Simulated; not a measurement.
A plane-wave DFT run (scalar-relativistic PAW potentials unless the input names others): input and command.

```yaml
crystal:
  lattice:
    - [1.3145004514, -2.2767815684, 0.0]
    - [0.0, 0.0, -2.4937990725]
    - [7.8870027083, 4.5535631368, -0.7481397218]
  atoms:
    - { symbol: SIx, position: [0.0, -0.2625, 0.875] }
    - { symbol: Si, position: [0.5, -0.0375, 0.125] }
    - { symbol: Si, position: [0.0, -0.1125, 0.375] }
    - { symbol: Si, position: [0.5, -0.1875, 0.625] }
basis:
  ecutwfc: 500
kpoints:
  mp_grid: { grid: [22, 23, 7] }
hamiltonian:
  xc: r2scan
scf:
  occupations: { method: gaussian, width: 0.15 }
  max_iter: 75
output:
  forces: true
  eigenvalues: true
  stress: true
```

```bash
dft run input.yaml --threads 2 --pin off --max-ram 5120MiB --backend cpu --events-out ev --progress --plain --runs-dir out
```

Q: What is wrong with this input?

A: The program refuses it, because of an unknown element (crystal.atoms[0].symbol: "Si" → "SIx"). With the sound run's settings it is accepted.

Abridged log:
```
Error: YAML parse error: error: line 7 column 17: `SIx` is not an element symbol (H … Og, case-exact)
 --> <input>:7:17
  |
5 |     - [7.8870027083, 4.5535631368, -0.7481397218]
6 |   atoms:
7 |     - { symbol: SIx, position: [0.0, -0.2625, 0.875] }
  |                 ^ `SIx` is not an element symbol (H … Og, case-exact)
8 |     - { symbol: Si, position: [0.5, -0.0375, 0.125] }
9 |     - { symbol: Si, position: [0.0, -0.1125, 0.375] }
  |
```